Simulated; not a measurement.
## SrO2: course of a relaxation

Computed with DFT PBE, scalar-relativistic, plane waves, PAW. Settings: 420 eV cutoff, 10×10×10 k-mesh, Gaussian smearing of 0.02 eV, no spin polarisation.

What was changed: relaxed at 90 GPa.

Other phases may be more stable at this pressure.

Input:

```yaml
crystal:
  lattice:
    - [-1.5741553507, 1.5741553507, 2.928920509]
    - [1.5741553507, -1.5741553507, 2.928920509]
    - [1.5741553507, 1.5741553507, -2.928920509]
  atoms:
    - { symbol: Sr, position: [0.0, 0.0, 0.0] }
    - { symbol: O, position: [0.3800004767, 0.3800004767, 0.0] }
    - { symbol: O, position: [0.6199995233, 0.6199995233, 0.0] }
basis:
  ecutwfc: 420
kpoints:
  mp_grid: { grid: [10, 10, 10] }
hamiltonian:
  xc: pbe
scf:
  occupations: { method: gaussian, width: 0.02 }
output:
  forces: true
  stress: true
  eigenvalues: true
relax:
  adjacent_minimum: "off"
  f_tol: 0.008
  max_steps: 50
  cell: { stress_tol: 0.08, p_target: 90.0 }
```

F is the free energy. Steps run on the plane waves of an earlier cell, but the last one, and at times one on the way, on a freshly chosen basis, so a repeated geometry can differ a little in energy. The relaxation lowers the enthalpy F + PV at the target pressure, so F itself can rise.

Steps:

```
step F − F(1) (eV) largest force component (eV/Å) V (Å³/atom) P (GPa)
   1         0.0000                           0.808        9.677    76.58
   2         1.1342                           0.083        8.993   106.19
   3         0.5175                           0.203        9.333    89.97
   4         0.5156                           0.047        9.334    89.55
   5         0.5299                           0.000        9.325    90.02
   6         0.5292                           0.000        9.325    90.00
   7         0.5337                           0.001        9.325    89.70
   8         0.5443                           0.000        9.319    89.99
   9         0.5444                           0.000        9.319    89.99
```

Relaxed structure:

```
CELL_PARAMETERS angstrom
-1.55327 1.55327 2.89693
1.55327 -1.55327 2.89693
1.55327 1.55327 -2.89693
ATOMIC_POSITIONS crystal
Sr 0.00000 0.00000 0.00000
O 0.37742 0.37742 0.00000
O 0.62258 0.62258 0.00000
```

Symmetry: I4/mmm, No. 139, tetragonal system. Conventional cell: a = 3.107 Å, b = 3.107 Å, c = 5.794 Å, α = 90.00°, β = 90.00°, γ = 90.00°. Sr (site symmetry 4/mmm) is surrounded by 10 O at 2.19 to 2.31 Å. Around O (site symmetry 4mm) lie 1 O at 1.42 Å.

The run converged. The run took roughly 13 core-seconds.